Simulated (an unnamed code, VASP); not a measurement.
BP in VASP and in the unnamed code

```
B P
1.0
     3.18832    0.00000    0.00000
    -1.59416    2.76116    0.00000
     0.00000    0.00000    5.29007
B P
2 2
Direct
  0.66667 0.33333 0.50041
  0.33333 0.66667 0.00041
  0.66667 0.33333 0.87459
  0.33333 0.66667 0.37459
```

Measurements of this composition are mostly on another form, of space group No. 216.

Alike in both runs: task single point; functional PBE; k mesh 12 × 12 × 6; occupations gaussian, width 0.05 eV; no spin polarisation.

|  | VASP | unnamed code |
| --- | --- | --- |
| version | VASP 6.6.1 | unnamed code |
| potentials or method | VASP PAW PBE potentials, release 64 (B, P) | scalar-relativistic, plane waves, PAW |
| plane-wave cutoff (eV) | 520 | 420 |
| valence electrons in the cell | 16 | 16 |

```tsv
	VASP	unnamed code	unnamed code less VASP
gap on the k mesh at the Fermi level (eV)	1.02	1.03	+0.006
least direct gap on the mesh (eV)	2.74	2.75	+0.005
pressure (GPa)	1.4	1.7	+0.24
largest component of the traceless stress (GPa)	0.18	0.17	-0.010
```

With one functional, cell and mesh, what is left measures potentials, basis and numerics.

A k mesh can miss the band edges.
